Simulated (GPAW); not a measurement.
# CoGe (P2_13) in GPAW: band structure with PBEsol

Aim: the band structure of CoGe with PBEsol.

Everything below comes from runs of GPAW 26.7.0. Logs are shortened: lines on timing, memory, paths and dates and some standing lists are left out, and cuts for length are marked. The log counts tension as positive stress, the text compression.

## Step 1: Starting point

The structure is cubic, space group P2_13 (No. 198). The conventional cell has a = 4.579 Å, b = 4.579 Å, c = 4.579 Å, α = 90.00°, β = 90.00°, γ = 90.00°. Ge (site symmetry 3) has 7 Co at 2.36 to 2.57 Å as nearest neighbours. Co (site symmetry 3) is surrounded by 7 Ge at 2.36 to 2.57 Å.

The cell is a database's computed one.

## Step 2: Band structure, PBEsol, collinear spin, ferromagnetic start

run.py

```python
from ase import Atoms
from ase.dft.bandgap import bandgap
from ase.io import write
from ase.units import GPa
from ase.parallel import parprint
from gpaw import GPAW, PW, setup_paths

setup_paths.insert(0, '.')

atoms = Atoms(['Ge', 'Ge', 'Ge', 'Ge', 'Co', 'Co', 'Co', 'Co'],
              cell=[[4.57947466, 0.0, 0.0],
                    [0.0, 4.57947466, 0.0],
                    [0.0, 0.0, 4.57947466]],
              scaled_positions=[[0.16019179, 0.33980821, 0.66019179],
                                [0.33980821, 0.66019179, 0.16019179],
                                [0.66019179, 0.16019179, 0.33980821],
                                [0.83980821, 0.83980821, 0.83980821],
                                [0.86316938, 0.63683062, 0.36316938],
                                [0.63683062, 0.36316938, 0.86316938],
                                [0.36316938, 0.86316938, 0.63683062],
                                [0.13683062, 0.13683062, 0.13683062]],
              pbc=True)
atoms.set_initial_magnetic_moments([0.0, 0.0, 0.0, 0.0, 2.0, 2.0, 2.0, 2.0])

calc = GPAW(mode=PW(600),
            xc='PBEsol',
            kpts={'size': (5, 5, 5), 'gamma': True},
            occupations={'name': 'fermi-dirac', 'width': 0.05},
            nbands=51,
            convergence={'density': 1e-05, 'energy': 1e-05},
            maxiter=150,
            txt='gpaw.txt')
atoms.calc = calc
energy = atoms.get_potential_energy()
forces = atoms.get_forces()
stress = atoms.get_stress()
calc.write('gs.gpw')
write('result.traj', atoms)
parprint(f'Energy: {energy:.6f} eV')
parprint('Forces (eV/A):')
parprint(forces.round(4))
parprint('Stress (GPa):', (stress / GPa).round(3))
parprint('Moments:', calc.get_magnetic_moments().round(3))
parprint('Fermi level:', round(calc.get_fermi_level(), 4), 'eV')
parprint(f'Gap: {bandgap(calc)[0]:.4f} eV, direct: {bandgap(calc, direct=True)[0]:.4f} eV')

path = atoms.cell.bandpath('GXMGRX,MR', npoints=100, eps=1e-4)
bs_calc = calc.fixed_density(kpts=path, symmetry='off', nbands=74,
                             convergence={'bands': 'CBM+6.0', 'eigenstates': 1e-6}, txt='bands.txt')
bs = bs_calc.band_structure()
bs.write('bs.json')
parprint(f'Gap on the path: {bandgap(bs_calc)[0]:.4f} eV')
```

Potentials or basis: PAW data sets generated in the run's folder for this functional, pw.

Started as:

```
> gpaw-setup -f PBEsol Co Ge
> OMP_NUM_THREADS=1 mpirun -n 4 gpaw python run.py
```

gpaw.txt:

```text
__  _  _
 | _ |_)|_||  |
 |__||  | ||/\| - 26.7.0

Input parameters:
  mode=PW(ecut=600.0),
  convergence={'density': 1e-05, 'energy': 1e-05},
  kpts=MonkhorstPack(size=(5, 5, 5), gamma=True),
  maxiter=150,
  nbands=51,
  occupations=Occupations(name='fermi-dirac', width=0.05),
  xc=XC(name='PBEsol')

Diagonalizing LCAO Hamiltonian
Converting LCAO to pw mode
    .----------.
   /|        Ge|
  / |          |
 *  |   CCo    |
 |  Ge         |
 |  |       Co |
 |  .--GeGe----.
 | /          /
 |/Co        /
 *----------*

Atoms  # Å, Bohr magnetons
|   | symbol |        x |        y |        z |    initial magnetic moments |
|---|--------|----------|----------|----------|-----------------------------|
| 0 |     Ge | 0.733594 | 1.556143 | 3.023332 | ( 0.0000,  0.0000,  0.0000) |
| 1 |     Ge | 1.556143 | 3.023332 | 0.733594 | ( 0.0000,  0.0000,  0.0000) |
| 2 |     Ge | 3.023332 | 0.733594 | 1.556143 | ( 0.0000,  0.0000,  0.0000) |
| 3 |     Ge | 3.845880 | 3.845880 | 3.845880 | ( 0.0000,  0.0000,  0.0000) |
| 4 |     Co | 3.952862 | 2.916350 | 1.663125 | ( 0.0000,  0.0000,  2.0000) |
| 5 |     Co | 2.916350 | 1.663125 | 3.952862 | ( 0.0000,  0.0000,  2.0000) |
| 6 |     Co | 1.663125 | 3.952862 | 2.916350 | ( 0.0000,  0.0000,  2.0000) |
| 7 |     Co | 0.626612 | 0.626612 | 0.626612 | ( 0.0000,  0.0000,  2.0000) |

Unit cell  # Å
| periodic |        x |        y |        z |  lengths |    angles |
|----------|----------|----------|----------|----------|-----------|
|      yes | 4.579475 | 0.000000 | 0.000000 | 4.579475 | 90.000000 |
|      yes | 0.000000 | 4.579475 | 0.000000 | 4.579475 | 90.000000 |
|      yes | 0.000000 | 0.000000 | 4.579475 | 4.579475 | 90.000000 |

Number of symmetries: 3
Symmetry operations  # r_c * U_cc + t_c -> r_c
|   | kind |            matrix            |
|---|------|------------------------------|
| 0 |  E   |  1, 0, 0,  0, 1, 0,  0, 0, 1 |
| 1 |  C3  |  0, 1, 0,  0, 0, 1,  1, 0, 0 |
| 2 |  C3  |  0, 0, 1,  1, 0, 0,  0, 1, 0 |

BZ-sampling:
  Number of BZ points: 125
  Number of IBZ points: 23

  Monkhorst-Pack size: [5, 5, 5]
  Monkhorst-Pack shift: [0, 0, 0]

K-points  # in reciprocal-cell coordinates
|     |                                coordinates |     weight |
|-----|--------------------------------------------|------------|
|   0 | (  0.00000000,   0.00000000,   0.00000000) | 0.00800000 |
|   1 | (  0.20000000,   0.00000000,  -0.20000000) | 0.04800000 |
|   2 | (  0.20000000,   0.00000000,   0.00000000) | 0.04800000 |
|   3 | (  0.20000000,   0.20000000,  -0.20000000) | 0.04800000 |
|   4 | (  0.20000000,   0.20000000,   0.00000000) | 0.04800000 |
|   5 | (  0.20000000,   0.20000000,   0.20000000) | 0.01600000 |
|   6 | (  0.40000000,  -0.20000000,  -0.40000000) | 0.04800000 |
|   7 | (  0.40000000,  -0.20000000,  -0.20000000) | 0.04800000 |
|   8 | (  0.40000000,  -0.20000000,   0.00000000) | 0.04800000 |
|   9 | (  0.40000000,  -0.20000000,   0.20000000) | 0.04800000 |
| ... |                                            |            |
|  22 | (  0.40000000,   0.40000000,   0.40000000) | 0.01600000 |

Plane wave coefficients: 3225
Cutoff: 600.0 eV

Spin-components: 2 (collinear spins)
Bands:           51
Projectors:      44
Spin-degeneracy: 1
Datatype:        complex128

Parallelization:
  kpt:    4
  domain: 1
  band:   1

Density:
  Valence electrons: 52.0
  Components: 2
  Grid points: [27 27 27]
  Charge: 0.0  # |e|

Potential:
  Grid points: [27 27 27]

species:
  Ge:
    name:    Germanium
    Z:       32.0
    valence: 4
    core:    28
    charge:  0.0  # [|e|]
    compensation charges:
      type: gauss
      rc: 0.32  # [Å]
      lmax: 2
    cutoffs:
      filter: 1.77  # [Å]
      core: 3.42  # [Å]
    projectors
    | kind |    occ | energy [eV] | rcut [Å] |
    |------|--------|-------------|----------|
    |   4s |  2.000 |     -11.738 |    1.005 |
    |   4p |  2.000 |      -3.898 |    1.005 |
    |    s |        |      15.473 |    1.005 |
    |    p |        |      23.314 |    1.005 |
    |    d |        |       0.000 |    1.005 |

    Using partial waves for Ge as LCAO basis

  Co:
    name:    Cobalt
    Z:       27.0
    valence: 9
    core:    18
    charge:  0.0  # [|e|]
    compensation charges:
      type: gauss
      rc: 0.32  # [Å]
      lmax: 2
    cutoffs:
      filter: 1.87  # [Å]
      core: 2.55  # [Å]
    projectors
    | kind |    occ | energy [eV] | rcut [Å] |
    |------|--------|-------------|----------|
    |   4s |  2.000 |      -5.488 |    1.005 |
    |   4p |  0.000 |      -1.248 |    1.058 |
    |   3d |  7.000 |      -8.230 |    1.005 |
    |    s |        |      21.723 |    1.005 |
    |    p |        |      25.963 |    1.058 |
    |    d |        |      18.981 |    1.005 |

    Using partial waves for Co as LCAO basis

Reference energy: -379698.481720  # eV

eigensolver:
  PPCG
  Converge bands: occupied
  niter=2

density mixing:
  MSR1-Mixer
  Pratt-step length: 0.05
  Maximum mixing coefficient: 0.75
  Old densities: 10
  SVD Regularization: 0.005
  Good broyden scale: 1.0
  Trust region scale: 1.0
  Backstep threshold: 4.0
  History deletion threshold: 6.0
  Fourier metric: weight=20.0, sigma=0.015

occupation numbers:
  Fermi-Dirac:
    width: 0.0500  # eV

poisson solver:
  ecut: 4800.0  # eV

xc functional:
  name: PBEsol with 2 nearest neighbor stencil

convergence criteria:
- Maximum integral of absolute [dens]ity change: 1e-05 electrons / valence electron
- Maximum [total energy] change in last 3 cyles: 1e-05 eV / valence electron
- Maximum integral of absolute [eigenst]ate change: 4e-08 eV^2 / valence electron
maximum number of iterations: 150

SCF iterations
|iter     | |      energy | eigst |  dens |  magmom |
|---------|-|-------------|-------|-------|---------|
|iter:   1| |  -58.127886 | +0.48 |       |  +8.0143|
|iter:   2| |  -57.413199 | -1.48 | -0.67 |  +7.7293|
|iter:   3| |  -57.036366 | -1.97 | -0.77 |  +6.4768|
|iter:   4| |  -57.263121 | -1.98 | -0.94 |  +4.5720|
|iter:   5| |  -57.690602 | -2.34 | -1.24 |  +2.1848|
|iter:   6| |  -57.977072 | -2.38 | -1.50 |  +0.0951|
|iter:   7| |  -58.041053 | -2.30 | -1.41 |  -0.7590|
|iter:   8| |  -57.983760 | -2.86 | -1.50 |  -0.2564|
|iter:   9| |  -57.987932 | -3.90 | -1.98 |  +0.0063|
|iter:  10| |  -57.988506 | -4.26 | -2.54 |  -0.0320|
|iter:  11| |  -57.988547 | -5.67 | -3.05 |  -0.0056|
|iter:  12| |  -57.988557c| -6.61 | -3.62 |  +0.0019|
|iter:  13| |  -57.988558c| -7.22 | -3.99 |  +0.0007|
|iter:  14| |  -57.988558c| -7.24 | -4.22 |  -0.0004|
|iter:  15| |  -57.988559c| -7.79c| -4.67 |  -0.0001|
|iter:  16| |  -57.988559c| -7.76c| -4.61 |  -0.0004|
|iter:  17| |  -57.988559c| -8.18c| -4.97 |  -0.0002|
|iter:  18| |  -57.988559c| -8.63c| -5.42c|  -0.0001|

Converged in 18 steps
Energy contributions relative to reference atoms: (reference = -379698.481720)

Energy contributions:
  Kinetic:         115.221824
  Coulomb:         -92.089062
  Zero:             -0.241024
  External:          0.000000
  Xc:              -80.869143
  Entropy:          -0.022310
  Spinorbit:         0.000000
  ----------------------------
  Free energy:     -57.999714
  Extrapolated:    -57.988559

dipole moment: (0.000562, 0.000562, 0.000562)  # |e|*Ang

Total magnetic moment: (0.000000, 0.000000, -0.000060)

Local magnetic moments
|        x |        y |         z |
|----------|----------|-----------|
| 0.000000 | 0.000000 | -0.000004 |  # Ge   0
| 0.000000 | 0.000000 | -0.000004 |  # Ge   1
| 0.000000 | 0.000000 | -0.000004 |  # Ge   2
| 0.000000 | 0.000000 | -0.000004 |  # Ge   3
| 0.000000 | 0.000000 | -0.000002 |  # Co   4
| 0.000000 | 0.000000 | -0.000002 |  # Co   5
| 0.000000 | 0.000000 | -0.000002 |  # Co   6
| 0.000000 | 0.000000 | -0.000009 |  # Co   7

Fermi level: 11.632
Eigenvalues  # (at kpt = [0.000, 0.000, 0.000])
| band index |      eig [eV] | occ [0-1] |      eig [eV] | occ [0-1] |
|------------|---------------|-----------|---------------|-----------|
|          0 |        -2.355 |     1.000 |        -2.355 |     1.000 |
|        ... |               |           |               |           |
|         19 |        10.857 |     1.000 |        10.857 |     1.000 |
|         20 |        10.857 |     1.000 |        10.857 |     1.000 |
|         21 |        10.857 |     1.000 |        10.857 |     1.000 |
|         22 |        10.937 |     1.000 |        10.937 |     1.000 |
|         23 |        10.937 |     1.000 |        10.937 |     1.000 |
|         24 |        11.561 |     0.805 |        11.561 |     0.805 |
[... 8 lines left out ...]
|         33 |        15.130 |     0.000 |        15.130 |     0.000 |
|         34 |        15.130 |     0.000 |        15.130 |     0.000 |
|        ... |               |           |               |           |
|         50 |        30.088 |     0.000 |        30.088 |     0.000 |

No gap
No difference between direct/indirect transitions

Forces  # eV/Ang
|        x |        y |        z |
|----------|----------|----------|
| -0.00733 |  0.00733 | -0.00734 |  # Ge   0
|  0.00733 | -0.00734 | -0.00733 |  # Ge   1
| -0.00734 | -0.00733 |  0.00733 |  # Ge   2
|  0.00732 |  0.00732 |  0.00732 |  # Ge   3
| -0.03781 |  0.03784 | -0.03782 |  # Co   4
|  0.03784 | -0.03782 | -0.03781 |  # Co   5
| -0.03782 | -0.03781 |  0.03784 |  # Co   6
|  0.03780 |  0.03780 |  0.03780 |  # Co   7

Stress tensor  # eV/Ang^3
|        x |        y |        z |
|----------|----------|----------|
| 0.005127 | 0.000000 | 0.000000 |
| 0.000000 | 0.005127 | 0.000000 |
| 0.000000 | 0.000000 | 0.005127 |

# Writing to gs.gpw (mode='')
```

Run time: 2.3 min. Hardware: 4 MPI ranks of Intel Xeon 6975P-C (Granite Rapids), shared host; peak memory 0.51 GiB.

What came out:

| Property | Result |
| --- | --- |
| Free energy | -57.9997 eV |
| Pressure | -0.8 GPa |
| Largest force | 0.066 eV/Å |
| Band gap along the path | none (metal or under the smearing width) |
| Net moment | 0.00 μB per cell |

Forces in eV/Å, atoms in the order of the input:
```
Ge  -0.007  0.007 -0.007
Ge   0.007 -0.007 -0.007
Ge  -0.007 -0.007  0.007
Ge   0.007  0.007  0.007
Co  -0.038  0.038 -0.038
Co   0.038 -0.038 -0.038
Co  -0.038 -0.038  0.038
Co   0.038  0.038  0.038
```

Levels at the corners of the path, in eV from the Fermi level:
Spin up:
| point | band 23 | band 24 | band 25 | band 26 | band 27 | band 28 | band 29 | band 30 |
| --- | --- | --- | --- | --- | --- | --- | --- | --- |
| Γ | -0.70 | -0.70 | -0.07 | -0.07 | -0.07 | 1.88 | 1.88 | 1.88 |
| X | -0.60 | -0.60 | -0.42 | -0.42 | 0.94 | 0.94 | 1.02 | 1.02 |
| M | -0.89 | -0.89 | -0.02 | -0.02 | 0.36 | 0.36 | 1.51 | 1.51 |
| Γ | -0.70 | -0.70 | -0.07 | -0.07 | -0.07 | 1.88 | 1.88 | 1.88 |
| R | -1.02 | -1.02 | -0.24 | -0.24 | -0.24 | -0.24 | 4.60 | 4.60 |
| X | -0.60 | -0.60 | -0.42 | -0.42 | 0.94 | 0.94 | 1.02 | 1.02 |
| M | -0.89 | -0.89 | -0.02 | -0.02 | 0.36 | 0.36 | 1.51 | 1.51 |
| R | -1.02 | -1.02 | -0.24 | -0.24 | -0.24 | -0.24 | 4.60 | 4.60 |
Spin down:
```tsv
point	band 22	band 23	band 24	band 25	band 26	band 27	band 28	band 29	band 30	band 31
Γ	-0.78	-0.70	-0.70	-0.07	-0.07	-0.07	1.88	1.88	1.88	2.83
X	-0.92	-0.60	-0.60	-0.42	-0.42	0.94	0.94	1.02	1.02	3.78
M	-1.37	-0.89	-0.89	-0.02	-0.02	0.36	0.36	1.51	1.51	2.19
Γ	-0.78	-0.70	-0.70	-0.07	-0.07	-0.07	1.88	1.88	1.88	2.83
R	-1.02	-1.02	-1.02	-0.24	-0.24	-0.24	-0.24	4.60	4.60	4.60
X	-0.92	-0.60	-0.60	-0.42	-0.42	0.94	0.94	1.02	1.02	3.78
M	-1.37	-0.89	-0.89	-0.02	-0.02	0.36	0.36	1.51	1.51	2.19
R	-1.02	-1.02	-1.02	-0.24	-0.24	-0.24	-0.24	4.60	4.60	4.60
```

Caveat: the starting moments collapsed, and a magnetic state may lie lower.
